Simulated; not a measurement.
# Calculated 47Ti NMR of the central transition for Ti₃Zn₂O₈

Cell: a computed structure from the Materials Project (it need not be an observed phase), atoms as given.

Space group R-3m:H (No. 166); a = 6.0133, c = 14.3853 Å, γ = 120.00°.

```csv
site,Wyckoff,site symmetry,x,y,z
Ti,9d,.2/m,0.3333,0.1667,0.1667
Zn,6c,3m,0.0000,0.0000,0.6156
O6,18h,.m,0.8217,0.1783,0.4308
O9,6c,3m,0.0000,0.0000,0.2432
```

One atom of each set is listed; the run and its k-mesh use a cell of 13 atoms with edges of 5.92, 5.92, 5.92 Å.

Method: Kohn–Sham DFT, r2SCAN, plane waves and PAW, scalar-relativistic, 500 eV cutoff, Γ-centred 5×5×5 k-points, Fermi–Dirac smearing 0.02 eV.

47Ti has I = 5/2 and Q = 302.0 mb (Pyykkö 2018); at 21.1 T its Larmor frequency is ν₀ = 50.7 MHz. Only the quadrupole interaction is simulated: positions count from each site's isotropic chemical shift, and shift anisotropy, dipolar and J coupling are left out.

**Question.** Simulate the second-order pattern (static powder, Gaussian broadening 60 kHz) of site Ti (6 O at 1.95–2.06 Å).

**Answer.** The calculation gives C_Q = 52.0 MHz and η = 0.26, so ν_Q = 7.79 MHz and the centre of gravity lies at -6443 ppm (-327 kHz).

offset (kHz), height and a bar:
```
  -1461.1          0 
  -1361.8         17 #####
  -1262.4         49 ###############
  -1163.1         54 ################
  -1063.7         59 ##################
   -964.4         66 ####################
   -865.0         82 ########################
   -765.7        100 ##############################
   -666.3         75 ######################
   -567.0         65 ###################
   -467.6         60 ##################
   -368.3         57 #################
   -268.9         55 ################
   -169.6         54 ################
    -70.2         54 ################
     29.1         47 ##############
    128.5         45 #############
    227.8         49 ###############
    327.2         57 #################
    426.5         80 ########################
    525.9         91 ###########################
    625.2         54 ################
    724.6         17 #####
    823.9          0
```

With ν_Q/ν₀ up to 0.15, terms beyond second order are no longer negligible.

At this cell the r2SCAN pressure is -6 GPa, so with r2SCAN the cell would shrink if it were relaxed. The entry's cell may itself be off.

Cost: the run behind this (13 atoms in its input) took 46 s (wall time) on one thread of Arm Neoverse V1. Command: `dft run input.yaml --threads 1 --pin off --max-ram 2560MiB --backend cpu --events-out ev --progress --plain --runs-dir out`. The host was shared, so the time is rough. The program was a development build.
